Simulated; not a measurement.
**AlN (P6_3mc): relaxations under a series of pressures in Python**

Wanted for AlN (P6_3mc): relaxations under a series of pressures.

The COD entry's cell or inner coordinates are ideal or old and differ from later refinements, so a difference from it is no clean test against experiment.

Program: an electronic-structure code through its Python package. Level of theory: DFT LDA, plane waves, PAW. These are calculated values, not measurements.

**What was measured.**

A printed reference work, monograph reports, for a bulk crystal of AlN: lattice constant a 3.11197 ± 0.00002 Å.

“Self-assembly of well-separated AlN nanowires directly on sputtered metallic TiN films”, 2019, arxiv:1910.07391 quotes, for a bulk crystal of AlN: lattice constant c 4.9808 Å.

How close the calculation comes is told below.

### 1 The system

Symmetry: P6_3mc, No. 186, hexagonal system. Conventional cell: a = 3.113 Å, b = 3.113 Å, c = 4.981 Å, α = 90.00°, β = 90.00°, γ = 120.00°. Al (site symmetry 3m) has 4 N at 1.89 Å as nearest neighbours. N (site symmetry 3m) has 4 Al at 1.89 Å as nearest neighbours.

No structure file is read: the coordinates are typed or built in the script.

### 2 The code

run_compress.py

```python
"""Volume and enthalpy of AlN against pressure."""

import warnings

import dft as az
import numpy as np

def edges_and_angles(cell):
    cell = np.asarray(cell)
    a, b, c = np.linalg.norm(cell, axis=1)
    cosines = cell[1] @ cell[2] / (b * c), cell[0] @ cell[2] / (a * c), cell[0] @ cell[1] / (a * b)
    return (a, b, c, *np.degrees(np.arccos(cosines)))


def main() -> None:
    warnings.simplefilter("ignore", az.DeckWarning)

    crystal = (
        az.Lattice.of((3.113, 0.0, 0.0), (-1.5565, 2.695937, 0.0), (0.0, 0.0, 4.981))
        .atom("Al", (1 / 3, 2 / 3, 0.0))
        .atom("Al", (2 / 3, 1 / 3, 0.5))
        .atom("N", (1 / 3, 2 / 3, 0.38))
        .atom("N", (2 / 3, 1 / 3, 0.88))
    )

    calc = (
        crystal.calculation()
        .functional("lda")
        .basis(470)
        .kpoints(8, 8, 5)
        .occupations("fixed")
    )

    # H = F + PV, with 1 GPa A^3 = 1/160.21766 eV
    rows = []
    for pressure in [0, 10, 20, 30, 40]:
        result = calc.relax(cell=True, pressure=pressure).run(threads=1)
        cell = result.lattice.cell_ang
        n_atoms = len(result.lattice.sites)
        volume = abs(np.linalg.det(cell)) / n_atoms
        enthalpy = result.report["free_energy_ev"] / n_atoms + pressure * volume / 160.21766
        rows.append((pressure, volume, enthalpy, *edges_and_angles(cell)))
        print(f"{pressure} GPa done: {volume:.4f} A^3/atom")

    print(" P (GPa)  V (A^3/atom)  H (eV/atom)     a       b       c")
    for row in rows:
        print("{:8.1f} {:12.4f} {:14.5f} {:7.4f} {:7.4f} {:7.4f}".format(*row[:6]))
    p, v = np.array([row[0] for row in rows], float), np.array([row[1] for row in rows])
    print("mean bulk modulus between rows (GPa):", np.round(-np.diff(p) / np.diff(np.log(v)), 1))


if __name__ == "__main__":
    main()
```

### 3 The input behind the calls

The engine receives this input (first run):

```yaml
crystal:
  lattice:
    - [3.113, 0.0, 0.0]
    - [-1.5565, 2.695937, 0.0]
    - [0.0, 0.0, 4.981]
  atoms:
    - { symbol: Al, position: [0.3333333333333333, 0.6666666666666666, 0.0] }
    - { symbol: Al, position: [0.6666666666666666, 0.3333333333333333, 0.5] }
    - { symbol: "N", position: [0.3333333333333333, 0.6666666666666666, 0.38] }
    - { symbol: "N", position: [0.6666666666666666, 0.3333333333333333, 0.88] }
basis:
  ecutwfc: 470.0
kpoints:
  mp_grid:
    grid: [8, 8, 5]
hamiltonian:
  xc: lda
scf:
  occupations:
    method: fixed
relax:
  cell:
    p_target: 0.0
```

### 4 The run

Run with:

```
$ python run_compress.py
```

Log:

```text
0 GPa done: 10.2126 A^3/atom
10 GPa done: 9.7738 A^3/atom
20 GPa done: 9.4112 A^3/atom
30 GPa done: 9.1012 A^3/atom
40 GPa done: 8.8299 A^3/atom
 P (GPa)  V (A^3/atom)  H (eV/atom)     a       b       c
     0.0      10.2126     -444.93177  3.0889  3.0889  4.9438
    10.0       9.7738     -444.30855  3.0476  3.0476  4.8605
    20.0       9.4112     -443.71016  3.0135  3.0135  4.7868
    30.0       9.1012     -443.13267  2.9848  2.9848  4.7184
    40.0       8.8299     -442.57325  2.9609  2.9609  4.6518
mean bulk modulus between rows (GPa): [227.7 264.5 298.6 330.4]
```

It took 40 s on 1 thread of Intel Xeon Platinum 8559C (Emerald Rapids), shared host; peak memory 0.4 GiB.

Lines on the test bed's own set-up are left out of the output.

### 5 The engine's runs

The 5 runs, in the order started:

| run | pressure asked (GPa) | energy from run 1 (meV/atom) | final volume (Å³/atom) | pressure (GPa) | gap on the mesh (eV) | SCF cycles in all | CPU time (s) |
| --- | --- | --- | --- | --- | --- | --- | --- |
| 1 | 0 | 0.00 | 10.21 | -0.03 | 4.42 | 28 | 6.2 |
| 2 | 10 | 13.19 | 9.77 | 10.00 | 4.79 | 36 | 8 |
| 3 | 20 | 46.81 | 9.41 | 20.00 | 5.11 | 41 | 7.4 |
| 4 | 30 | 94.94 | 9.10 | 30.00 | 5.11 | 40 | 8.2 |
| 5 | 40 | 154.06 | 8.83 | 40.00 | 5.11 | 43 | 9.8 |

### 6 The relaxation of run 1, step by step

Relaxation path:

| step | E - E(step 1) (eV/cell) | largest force component (eV/Å) | pressure (GPa) | volume (Å³) |
| --- | --- | --- | --- | --- |
| 1 | 0.0000 | 0.1168 | -4.64 | 41.80 |
| 2 | -0.0113 | 0.0910 | -2.36 | 41.32 |
| 3 | -0.0157 | 0.0295 | 0.14 | 40.83 |
| 4 | -0.0157 | 0.0064 | 0.04 | 40.84 |
| 5 | -0.0157 | 0.0002 | 0.00 | 40.85 |
| 6 | -0.0154 | 0.0003 | -0.03 | 40.85 |

Step 1 is the start. Step 6 repeats the geometry before it on a plane-wave basis chosen anew for that cell, so its energy need not be comparable with the rows above.

«Before» is this run's own start.

|  | before | after | change |
| --- | --- | --- | --- |
| a (Å) | 3.113 | 3.089 | -0.8 % |
| b (Å) | 3.113 | 3.089 | -0.8 % |
| c (Å) | 4.981 | 4.944 | -0.7 % |
| volume (Å³/atom) | 10.45 | 10.21 | -2.3 % |
| shortest distance (Å) | 1.893 | 1.876 | -0.9 % |
| space group (0.01 Å) | P6_3mc | P6_3mc | same |

The run keeps the 12 symmetry operations of the start, so it could not have lowered the symmetry.

### 7 The relaxation of run 5, step by step

Relaxation path:

| step | energy from step 1 (eV/cell) | largest force component (eV/Å) | pressure (GPa) | volume (Å³) |
| --- | --- | --- | --- | --- |
| 1 | 0.0000 | 0.1168 | -4.64 | 41.80 |
| 2 | 0.2126 | 0.1535 | 22.51 | 37.34 |
| 3 | 0.7041 | 0.1102 | 44.39 | 34.93 |
| 4 | 0.5885 | 0.0855 | 39.85 | 35.37 |
| 5 | 0.5949 | 0.0448 | 39.96 | 35.34 |
| 6 | 0.5974 | 0.0003 | 40.00 | 35.33 |
| 7 | 0.5986 | 0.0003 | 39.92 | 35.33 |
| 8 | 0.6008 | 0.0000 | 40.00 | 35.32 |
| 9 | 0.6008 | 0.0000 | 40.00 | 35.32 |

Step 1 is the start. Steps 7, 9 each repeat the geometry before them on a plane-wave basis chosen anew, so the energy can jump there without any move.

«Before» is this run's own start.

|  | before | after | change |
| --- | --- | --- | --- |
| a (Å) | 3.113 | 2.961 | -4.9 % |
| b (Å) | 3.113 | 2.961 | -4.9 % |
| c (Å) | 4.981 | 4.652 | -6.6 % |
| volume (Å³/atom) | 10.45 | 8.83 | -15.5 % |
| shortest distance (Å) | 1.893 | 1.788 | -5.6 % |
| space group (0.01 Å) | P6_3mc | P6_3mc | same |

The run keeps the 12 symmetry operations of the start, so it could not have lowered the symmetry.

Under a set pressure the enthalpy E + pV is minimised, so E itself may rise.

### 8 What came out

```
                                   quantity               value
bulk modulus between neighbouring pressures  227.7 to 330.4 GPa
                              runs compared                   5
                            range of energy     154.06 meV/atom
```

The crystal stiffens as it is compressed. The volume falls from 10.21 Å³ an atom at 0 GPa to 8.83 at 40 GPa, by 13.5 %. Between 0 and 10 GPa, -V dP/dV is about 228 GPa, a mean over that step. A measured lattice constant a of AlN is 3.11197 Å (a printed reference work, monograph); the calculated 3.089 Å misses it by -0.7 %. Measured lattice constant c of AlN: 4.9808 Å (quoted in “Self-assembly of well-separated AlN nanowires directly on sputtered metallic TiN films”, 2019, arxiv:1910.07391). This calculation gives 4.944 Å (-0.7 %). That is the cell relaxed with LDA, without thermal expansion or zero-point motion. In run 1, the volume shrank by 2.3 % over 4 moves, and the space group stayed P6_3mc. In run 5, the volume shrank by 15.5 % over 6 moves under the 40 GPa asked, and the space group stayed P6_3mc. Notes:
- At a fixed pressure a relaxation lowers the enthalpy F + PV, while F alone can rise.
- Of the deposited cell: the entry's cell lengths or inner coordinates differ somewhat from later room-temperature determinations.
- Symmetry holds the cell in this phase, so another phase that may be stable under pressure is not reached.
